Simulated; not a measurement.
WO$_{3}$: strain energy, fitted

WO$_{3}$, Pm-3m, a = 3.827 Å. This ideal cubic frame isn't the form found at ambient conditions: the real crystal tilts its octahedra, which makes it much softer and changes the gap. The program: PBE+U, PAW, 420 eV, Γ-centred 8×8×8 mesh on 4 atoms, Gaussian smearing 0.02 eV; U_eff W 6.20 eV; no spin polarisation. Series: biaxial strain in the a-b plane, c and atoms relaxed; x is the strain in per cent. y is the free energy over the unstrained cell, V0 = 14.015 Å³/atom.

| x (%) | y (meV/atom) |
| --- | --- |
| -6.0 | 254.52 |
| -4.0 | 105.20 |
| -2.0 | 24.50 |
| 0.0 | 0.00 |
| 2.0 | ? |
| 4.0 | 79.56 |
| 6.0 | 167.41 |

**Question.** Fit y = c2 x² + c3 x³ to the other rows, turn c2 into a modulus, and predict the missing energy.

**Answer.** Least squares on the rows shown. y = 5.8453 x² − 0.20150 x³. In eV per unit strain² c2 is 58.45; M is the biaxial modulus (E = M V0 ε²): 58.45 × 160.2 / (14.015) = 668 GPa. At x = 2.0 the fit asked for gives 21.77 meV/atom. The run gave 21.30 meV/atom, so the fit is 0.47 meV/atom too high, within the rms miss on the fitted rows (0.83 meV/atom).

Spin–orbit coupling is left out, which can shift energies with elements as heavy as these.

Cost: 14 of the runs behind this (inputs of 4 atoms) took 4.6 to 45 s of wall time each (median 10 s), on one thread of Arm Neoverse V1 or Intel Xeon Platinum 8488C (Sapphire Rapids). Of these: PBE+U single point, 4.6 s; PBE+U cell relaxation (6 runs), 30 to 45 s each. This isn't a like-for-like benchmark. The hosts were shared, and the program was a development build.
